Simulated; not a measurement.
# CuPd (Skaergaardite) under changes of volume

One of the cells (13.339 Å³/atom); the others are scaled copies at fixed shape and fractional positions:

```
Pd Cu
1.0
     2.98800    0.00000    0.00000
     0.00000    2.98800    0.00000
     0.00000    0.00000    2.98800
Pd Cu
1 1
Direct
  0.50000 0.50000 0.50000
  0.00000 0.00000 0.00000
```

- Program: an electronic-structure code
- Functional: PBE
- Potentials or basis: built-in PAW
- Cutoff: 420 eV (not typed: the program's choice for these potentials)
- k mesh: 9 × 9 × 9
- Occupations: fermi-dirac, width 0.05 eV
- Spin: no spin polarisation

```csv
volume (Å³/atom),energy over the lowest point (meV/atom),pressure (GPa)
12.538,56.37,17.2
12.805,31.85,12.4
13.072,14.86,8.2
13.339,4.50,4.4
13.605,0.00,1.1
13.872,0.69,-1.8
14.139,?,?
```

What does the run at 14.139 Å³/atom give?

Energy over the lowest point 5.96 meV/atom; pressure -4.4 GPa.

Worked out: A Birch-Murnaghan fit of order 3 (a polynomial in V^(-2/3)) to the other rows has its minimum at 13.70 Å³/atom with B0 = V·E''(V) = 153 GPa and B' = 5.3. It gives 5.96 meV/atom at 14.139 Å³/atom, against the run's 5.96, and -dE/dV = -4.4 GPa, against -4.4.

Energies are extrapolated to zero smearing.

Run times: 7 timed runs behind this (PBE single point; inputs of 2 atoms) needed 0.55 to 0.73 s of wall time each (median 0.65 s), on 2 threads of Arm Neoverse V2. Launch command: `dft run input.yaml --threads 2 --pin off --max-ram 5120MiB --backend cpu --events-out ev --progress --plain --runs-dir out`. The hosts were shared with other jobs. The program was a development build.
